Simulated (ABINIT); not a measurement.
# SiC (Moissanite 3C) (F-43m) in ABINIT: a series of runs

The runs below take SiC (Moissanite 3C) through single point, with r2SCAN.

Program: ABINIT 10.8.3 (patched build). These are calculated values, not measurements. Logs are shortened: lines on timing, memory, paths and dates and some standing lists are left out, and cuts for length are marked. The log counts tension as positive stress, the text compression.

**Measured values to compare with.**

From “Insight into the structural, elastic and electronic properties of a new orthorhombic 6O-SiC polytype”, 2020, pmc:7200658, for a bulk crystal of SiC: band gap 2.4 eV (indirect).

How close the calculation comes is told below.

### 1 Starting point

It takes space group F-43m (No. 216, cubic). The conventional cell has a = 4.358 Å, b = 4.358 Å, c = 4.358 Å, α = 90.00°, β = 90.00°, γ = 90.00°. Si (site symmetry -43m) is surrounded by 4 C at 1.89 Å. C (site symmetry -43m) is surrounded by 4 Si at 1.89 Å.

### 2 Single point, r2SCAN

Input file run.abi:

```
# Pseudopotentials
pp_dirpath "./"
pseudos "Si.GGA_PBE-JTH.xml, C.GGA_PBE-JTH.xml"

# Structure
acell 3*1.0
rprim
     0.0000000000     4.1177132256     4.1177132256
     4.1177132256     0.0000000000     4.1177132256
     4.1177132256     4.1177132256     0.0000000000
ntypat 2
znucl 14 6
natom 2
typat 1 2
xred
     0.0000000000     0.0000000000     0.0000000000
     0.7500000000     0.7500000000     0.7500000000

# Plane-wave basis
ecut 653.073270 eV
pawecutdg 46.0

# k points
kptopt 1
ngkpt 8 8 8
nshiftk 1
shiftk 0.0 0.0 0.0

# Exchange and correlation
ixc -497498
usekden 1
pawxcdev 0

# Bands and occupations
nband 8
occopt 3
tsmear 0.05 eV

# SCF cycle
nstep 100
tolvrs 1.0e-7

# Output
iomode 3
prtwf 0
prtden 0
prteig 0
prtebands 0
enunit 1
```

Potentials or basis: JTH PAW PBE v2.0.

Started as:

```console
$ abinit run.abi > log 2>&1
```

run.abo:

```text
.Version 10.8.3 of ABINIT
 Symmetries : space group F-4 3 m (#216); Bravais cF (face-center cubic)
================================================================================
 Values of the parameters that define the memory need of the present run
     intxc =       0    ionmov =       0      iscf =      17    lmnmax =       8
     lnmax =       4     mgfft =      27  mpssoang =       2    mqgrid =    3001
     natom =       2  nloc_mem =       2    nspden =       1   nspinor =       1
    nsppol =       1      nsym =      24    n1xccc =       1    ntypat =       2
    occopt =       3   xclevel =       2
       mpw =         817          nfft =       19683          nkpt =          29
 PAW method is used; the additional fine FFT grid is defined by:
   mgfftf=        36    nfftf =     46656
================================================================================
================================================================================

--------------------------------------------------------------------------------
------------- Echo of variables that govern the present computation ------------
--------------------------------------------------------------------------------
 -outvars: echo values of preprocessed input variables --------
            acell      1.0000000000E+00  1.0000000000E+00  1.0000000000E+00 Bohr
              amu      2.80855000E+01  1.20110000E+01
             ecut      2.40000000E+01 Hartree
           enunit           1
              ixc     -497498
         kptrlatt        8    0    0      0    8    0      0    0    8
          kptrlen      4.65866071E+01
            natom           2
            nband           8
            ngfft          27      27      27
          ngfftdg          36      36      36
             nkpt          29
            nstep         100
             nsym          24
           ntypat           2
           occopt           3
        pawecutdg      4.60000000E+01 Hartree
         pawxcdev           0
           prtden           0
        prtebands           0
           prteig           0
          prtkden           1
            prtwf           0
            rprim      0.0000000000E+00  4.1177132256E+00  4.1177132256E+00
                       4.1177132256E+00  0.0000000000E+00  4.1177132256E+00
                       4.1177132256E+00  4.1177132256E+00  0.0000000000E+00
          spgroup         216
           tolvrs      1.00000000E-07
           tsmear      1.83746611E-03 Hartree
            typat      1  2
          usekden           1
           useylm           1
           xangst      0.0000000000E+00  0.0000000000E+00  0.0000000000E+00
                       3.2684999978E+00  3.2684999978E+00  3.2684999978E+00
            xcart      0.0000000000E+00  0.0000000000E+00  0.0000000000E+00
                       6.1765698384E+00  6.1765698384E+00  6.1765698384E+00
             xred      0.0000000000E+00  0.0000000000E+00  0.0000000000E+00
                       7.5000000000E-01  7.5000000000E-01  7.5000000000E-01
            znucl       14.00000    6.00000

================================================================================

 chkinp: Checking input parameters for consistency.

================================================================================
== DATASET  1 ==================================================================

--- !DatasetInfo
iteration_state: {dtset: 1, }
dimensions: {natom: 2, nkpt: 29, mband: 8, nsppol: 1, nspinor: 1, nspden: 1, mpw: 817, }
cutoff_energies: {ecut:  24.0, pawecutdg:  46.0, }
electrons: {nelect:   8.00000000E+00, charge:   0.00000000E+00, occopt:   3.00000000E+00, tsmear:   1.83746611E-03, }
meta: {optdriver: 0, ionmov: 0, optcell: 0, iscf: 17, paral_kgb: 0, }
...

 Real(R)+Recip(G) space primitive vectors, cartesian coordinates (Bohr,Bohr^-1):
 R(1)=  0.0000000  4.1177132  4.1177132  G(1)= -0.1214266  0.1214266  0.1214266
 R(2)=  4.1177132  0.0000000  4.1177132  G(2)=  0.1214266 -0.1214266  0.1214266
 R(3)=  4.1177132  4.1177132  0.0000000  G(3)=  0.1214266  0.1214266 -0.1214266
 Unit cell volume ucvol=  1.3963629E+02 bohr^3
 Angles (23,13,12)=  6.00000000E+01  6.00000000E+01  6.00000000E+01 degrees

 Coarse grid specifications (used for wave-functions):

 getcut: wavevector=  0.0000  0.0000  0.0000  ngfft=  27  27  27
         ecut(hartree)=     24.000   => boxcut(ratio)=   2.02756

 Fine grid specifications (used for densities):

 getcut: wavevector=  0.0000  0.0000  0.0000  ngfft=  36  36  36
         ecut(hartree)=     46.000   => boxcut(ratio)=   2.02482

--- Pseudopotential description ------------------------------------------------
- pspini: atom type   1  psp file is ./Si.GGA_PBE-JTH.xml
 Pseudopotential format is: paw10
 basis_size (lnmax)=  4 (lmn_size=  8), orbitals=   0   0   1   1
 Spheres core radius: rc_sph= 1.90944987
 Shapefunction is BESSEL type: shapef(r,l)=aa(1,l)*jl(q(1,l)*r)+aa(2,l)*jl(q(2,l)*r)
 Radius for shape functions =  1.60149249
 Compensation charge density is not taken into account in XC energy/potential

- pspini: atom type   2  psp file is ./C.GGA_PBE-JTH.xml
 Pseudopotential format is: paw10
 basis_size (lnmax)=  4 (lmn_size=  8), orbitals=   0   0   1   1
 Spheres core radius: rc_sph= 1.50736703
 Shapefunction is SIN type: shapef(r)=[sin(pi*r/rshp)/(pi*r/rshp)]**2
 Radius for shape functions =  1.30052589
 Compensation charge density is not taken into account in XC energy/potential

   7.28524040E+01                                ecore*ucvol(ha*bohr**3)
--------------------------------------------------------------------------------

================================================================================

--- !BeginCycle
iteration_state: {dtset: 1, }
solver: {iscf: 17, nstep: 100, nline: 4, wfoptalg: 10, }
tolerances: {tolvrs: 1.00E-07, }
...

     iter   Etot(hartree)      deltaE(h)  residm     nres2
 ETOT  1  -7.8099239996097    -7.810E+00 2.440E-01 2.440E+01
 ETOT  2  -7.7607940912819     4.913E-02 4.895E-02 3.011E+00
 ETOT  3  -7.7602342774050     5.598E-04 8.960E-03 6.841E-01
 ETOT  4  -7.7594398227431     7.945E-04 1.475E-03 9.034E-03
 ETOT  5  -7.7594337644231     6.058E-06 1.301E-03 1.088E-03
 ETOT  6  -7.7594341381018    -3.737E-07 1.700E-04 2.956E-05
 ETOT  7  -7.7594351424146    -1.004E-06 7.721E-05 4.561E-06
 ETOT  8  -7.7594353952756    -2.529E-07 1.807E-05 2.322E-07
 ETOT  9  -7.7594355215644    -1.263E-07 1.001E-05 4.392E-08

 At SCF step    9       nres2   =  4.39E-08 < tolvrs=  1.00E-07 =>converged.

Result for kinetic energy density :

--------------------------------------------------------------------------------
 Total kinetic energy density [Ha/Bohr^3]
)     Maximum=    8.2837E-01  at reduced coord.    0.7500    0.7500    0.7500
)     Minimum=    6.2527E-03  at reduced coord.    0.5000    0.5000    0.5000
   Integrated=    5.0806E+00
--------------------------------------------------------------------------------

 Cartesian components of stress tensor (hartree/bohr^3)
  sigma(1 1)= -5.14003615E-05  sigma(3 2)=  0.00000000E+00
  sigma(2 2)= -5.14003615E-05  sigma(3 1)=  0.00000000E+00
  sigma(3 3)= -5.14003615E-05  sigma(2 1)=  0.00000000E+00

--- !ResultsGS
iteration_state: {dtset: 1, }
comment   : Summary of ground state results
lattice_vectors:
- [  0.0000000,   4.1177132,   4.1177132, ]
- [  4.1177132,   0.0000000,   4.1177132, ]
- [  4.1177132,   4.1177132,   0.0000000, ]
lattice_lengths: [   5.82333,    5.82333,    5.82333, ]
lattice_angles: [ 60.000,  60.000,  60.000, ] # degrees, (23, 13, 12)
lattice_volume:   1.3963629E+02
convergence: {deltae: -1.263E-07, res2:  4.392E-08, residm:  1.001E-05, diffor: null, }
etotal    :  -7.75943552E+00
entropy   :   0.00000000E+00
fermie    :   3.11764425E-01
cartesian_stress_tensor: # hartree/bohr^3
- [ -5.14003615E-05,   0.00000000E+00,   0.00000000E+00, ]
- [  0.00000000E+00,  -5.14003615E-05,   0.00000000E+00, ]
- [  0.00000000E+00,   0.00000000E+00,  -5.14003615E-05, ]
pressure_GPa:   1.5123E+00
xred      :
- [  0.0000E+00,   0.0000E+00,   0.0000E+00, Si]
- [  7.5000E-01,   7.5000E-01,   7.5000E-01,  C]
cartesian_forces: # hartree/bohr
- [ -1.30783524E-28,  -1.30783524E-28,   3.92350571E-28, ]
- [  1.30783524E-28,   1.30783524E-28,  -3.92350571E-28, ]
force_length_stats: {min:   4.33759876E-28, max:   4.33759876E-28, mean:   4.33759876E-28, }
...

 Integrated electronic density in atomic spheres:
 ------------------------------------------------
 Atom  Sphere_radius  Integrated_density
    1        1.90945          1.67231886
    2        1.50737          2.57302286

================================================================================

 ----iterations are completed or convergence reached----

 Mean square residual over all n,k,spin=   18.491E-08; max=  10.008E-06
 reduced coordinates (array xred) for    2 atoms
       0.000000000000      0.000000000000      0.000000000000
       0.750000000000      0.750000000000      0.750000000000
 rms dE/dt=  1.5232E-27; max dE/dt=  2.1541E-27; dE/dt below (all hartree)
    1      -0.000000000000     -0.000000000000      0.000000000000
    2       0.000000000000      0.000000000000      0.000000000000

 cartesian coordinates (angstrom) at end:
    1      0.00000000000000     0.00000000000000     0.00000000000000
    2      3.26849999781472     3.26849999781472     3.26849999781472

 cartesian forces (hartree/bohr) at end:
    1     -0.00000000000000    -0.00000000000000     0.00000000000000
    2      0.00000000000000     0.00000000000000    -0.00000000000000
 frms,max,avg= 2.5043138E-28 3.9235057E-28   0.000E+00  0.000E+00  0.000E+00 h/b

 cartesian forces (eV/Angstrom) at end:
    1     -0.00000000000000    -0.00000000000000     0.00000000000000
    2      0.00000000000000     0.00000000000000    -0.00000000000000
 frms,max,avg= 1.2877699E-26 2.0175478E-26   0.000E+00  0.000E+00  0.000E+00 e/A
 length scales=  1.000000000000  1.000000000000  1.000000000000 bohr
              =  0.529177210544  0.529177210544  0.529177210544 angstroms
 Fermi (or HOMO) energy (eV) =   8.48354   Average Vxc (eV)= -12.10333
 Eigenvalues (   eV  ) for nkpt=  29  k points:
 kpt#   1, nband=  8, wtk=  0.00195, kpt=  0.0000  0.0000  0.0000 (reduced coord)
  -8.56135    7.63372    7.63372    7.63372   14.37188   15.45975   15.45975   15.45975
 prteigrs : prtvol=0 or 1, do not print more k-points.

--- !EnergyTerms
iteration_state     : {dtset: 1, }
comment             : Components of total free energy in Hartree
kinetic             :  5.08062733631141E+00
hartree             :  1.19068342894263E+00
xc                  : -4.43939437182958E+00
Ewald energy        : -1.04656108845111E+01
psp_core            :  5.21729747847942E-01
local_psp           : -4.00954002375417E+00
PAW spherical_terms :  4.36202133336474E+00
internal            : -7.75948343362811E+00
'-kT*entropy'       : -3.94612558237875E-11
total_energy        : -7.75948343366757E+00
total_energy_eV     : -2.11146300782819E+02
...

--- !EnergyTermsDC
iteration_state     : {dtset: 1, }
comment             : '"Double-counting" decomposition of free energy'
band_energy         :  4.24684758654558E-01
Ewald energy        : -1.04656108845111E+01
psp_core            :  5.21729747847942E-01
xc_dc               : -1.41859991042644E+00
PAW spherical_terms :  3.17836076691010E+00
internal            : -7.75943552152492E+00
'-kT*entropy'       : -3.94612558237875E-11
total_energy_dc     : -7.75943552156438E+00
total_energy_dc_eV  : -2.11144997028074E+02
...

--- !EnergyTermsWithPAWCore
iteration_state     : {dtset: 1, }
comment             : 'Components of total free energy, including PAW core contributions'
Total energy        : -3.28311445601950E+02
Total energy DC     : -3.28311397689846E+02
Total energy (eV)   : -8.93380955525103E+03
Total energy DC (eV): -8.93380825149628E+03
...

 Cartesian components of stress tensor (hartree/bohr^3)
  sigma(1 1)= -5.14003615E-05  sigma(3 2)=  0.00000000E+00
  sigma(2 2)= -5.14003615E-05  sigma(3 1)=  0.00000000E+00
  sigma(3 3)= -5.14003615E-05  sigma(2 1)=  0.00000000E+00

-Cartesian components of stress tensor (GPa)         [Pressure=  1.5123E+00 GPa]
- sigma(1 1)= -1.51225085E+00  sigma(3 2)=  0.00000000E+00
- sigma(2 2)= -1.51225085E+00  sigma(3 1)=  0.00000000E+00
- sigma(3 3)= -1.51225085E+00  sigma(2 1)=  0.00000000E+00

== END DATASET(S) ==============================================================
================================================================================

 -outvars: echo values of variables after computation  --------
            acell      1.0000000000E+00  1.0000000000E+00  1.0000000000E+00 Bohr
           etotal     -7.7594355216E+00
            fcart     -1.3078352355E-28 -1.3078352355E-28  3.9235057066E-28
                       1.3078352355E-28  1.3078352355E-28 -3.9235057066E-28
            rprim      0.0000000000E+00  4.1177132256E+00  4.1177132256E+00
                       4.1177132256E+00  0.0000000000E+00  4.1177132256E+00
                       4.1177132256E+00  4.1177132256E+00  0.0000000000E+00
           strten     -5.1400361547E-05 -5.1400361547E-05 -5.1400361547E-05
                       0.0000000000E+00  0.0000000000E+00  0.0000000000E+00
           xangst      0.0000000000E+00  0.0000000000E+00  0.0000000000E+00
                       3.2684999978E+00  3.2684999978E+00  3.2684999978E+00
             xred      0.0000000000E+00  0.0000000000E+00  0.0000000000E+00
                       7.5000000000E-01  7.5000000000E-01  7.5000000000E-01
 Calculation completed.
```

Run time: 27 s. Hardware: 1 thread of Arm Neoverse V1, shared host; peak memory 0.12 GiB.

Results:

| Quantity | Value |
| --- | --- |
| Free energy | -211.1450 eV |
| Pressure | 1.5 GPa |
| Band gap on the k mesh | 1.69 eV, indirect (least direct gap 5.03 eV) |
| Valence electrons inside the program's atomic spheres | Si 1.67; C 2.57 |

Levels at points of the mesh, in eV from the valence-band top:
```csv
k point,band 2,band 3,band 4,band 5,band 6,band 7
"(0.00, 0.00, 0.00)",0.00,0.00,0.00,6.74,7.83,7.83
"(0.50, 0.00, 0.00)",-8.84,-1.11,-1.11,5.95,7.77,7.77
"(0.50, 0.50, 0.00)",-8.07,-3.34,-3.34,1.69,4.80,15.17
```

Caveat: totals of a meta-GGA on PAW files have another zero than those of a GGA; the PAW data sets were made with another functional, which shifts forces and pressure a little.

### 3 Single point, r2SCAN

Input file run.abi:

```
pp_dirpath "./"
pseudos "Si.GGA_PBE-JTH.xml, C.GGA_PBE-JTH.xml"

acell 3*1.0 Angstrom
rprim
     0.0000000000     2.1790000000     2.1790000000
     2.1790000000     0.0000000000     2.1790000000
     2.1790000000     2.1790000000     0.0000000000
ntypat 2
znucl 14 6
natom 2
typat 1 2
xcart
     0.0000000000     0.0000000000     0.0000000000
     6.1765698383     6.1765698383     6.1765698383

ecut 653.073270 eV
pawecutdg 46.0

kptopt 1
ngkpt 13 13 13
nshiftk 1
shiftk 0.0 0.0 0.0

ixc -497498
usekden 1
pawxcdev 0

nband 8
occopt 3
tsmear 0.00183747

nstep 100
tolvrs 1.0e-7

iomode 3
prtwf 0
prtden 0
prteig 0
prtebands 0
enunit 1
```

Potentials or basis: JTH PAW PBE v2.0.

Started as:

```console
$ abinit run.abi > log 2>&1
```

It took 74 s on 1 thread of Arm Neoverse V1, shared host; peak memory 0.11 GiB.

It converged, with:

```yaml
Free_energy: -211.1460 eV
Pressure: 1.5 GPa
Band_gap_on_the_k_mesh: 1.76 eV, indirect (least direct gap 5.07 eV)
Valence_electrons_inside_the_program's_atomic_spheres: Si 1.67; C 2.57
```

Levels at points of the mesh, in eV from the valence-band top:
```tsv
k point	band 1	band 2	band 3	band 4	band 5	band 6	band 7	band 8
(0.00, 0.00, 0.00)	-16.19	0.00	0.00	0.00	6.74	7.83	7.83	7.83
```

Caveat: totals of a meta-GGA on PAW files have another zero than those of a GGA; the PAW data sets were made with another functional, which shifts forces and pressure a little; an odd mesh through Γ misses points on the zone boundary, where band edges often lie.

### 4 How close it comes

Step 2. Against the measured gap of SiC, 2.4 eV (indirect; quoted in “Insight into the structural, elastic and electronic properties of a new orthorhombic 6O-SiC polytype”, 2020, pmc:7200658), the calculated 1.69 eV is off by -0.71 eV. The value is that of r2SCAN on a finite k mesh, which can miss the band edges, without temperature or zero-point motion.

Step 3. The gap isn't set beside the deposited one, since this odd mesh misses points on the zone boundary.
